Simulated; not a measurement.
MoPt:

```
CELL_PARAMETERS angstrom
2.82147 0.00000 0.00000
-1.41074 2.44347 0.00000
0.00000 0.00000 4.52709
ATOMIC_POSITIONS crystal
Pt 0.33333 0.66667 0.50000
Mo 0.66667 0.33333 0.00000
```

The cell comes from a database or a generator and needn't be the stable form of this composition.

- Program: an electronic-structure code
- Task: relaxation of cell and atoms
- Functional: HSE03
- Potentials or basis: built-in PAW
- Cutoff: 420 eV (not typed: the program's choice for these potentials)
- k mesh: 6 × 6 × 3
- Occupations: fermi-dirac, width 0.05 eV
- Spin: no spin polarisation

At the start: volume 15.61 Å³/atom.

Q: How do energy, volume and symmetry change on relaxing?

A: It ends after 5 steps and the volume is 15.07 Å³/atom (-3.4 %); space group P-6m2 (No. 187, to 0.05 Å).

Step by step:
```
step  energy change (eV)  largest force (eV/Å)  volume (Å³)
   1              0.0000                0.0000        31.21
   2             -0.0330                0.0000        30.29
   3             -0.0338                0.0000        30.14
   4             -0.0338                0.0000        30.14
   5             -0.0334                0.0000        30.14
```

Final structure:
```xyz
2
Lattice="2.7839 0.0000 0.0000 -1.3919 2.4109 0.0000 0.0000 0.0000 4.4902" Properties=species:S:1:pos:R:3 pbc="T T T"
Pt    0.0000    1.6073    2.2451
Mo    1.3919    0.8036    0.0000
```

Caveat: the k mesh is coarse (spacing up to 0.46 Å⁻¹), so the values aren't converged, least of all with exact exchange; the plane-wave basis is chosen anew once the cell has moved, so the energies of steps on either side of that aren't comparable; the PAW data sets come from PBE, with cores solved anew for the run's functional, which leaves a small shift of forces and pressure.

The HSE03 cell relaxation behind this (2 atoms in its input) needed 71 s on one NVIDIA H100 GPU, with 2 threads of AMD EPYC 7R13 (Zen 3). The host was shared with other jobs. The program was a development build.
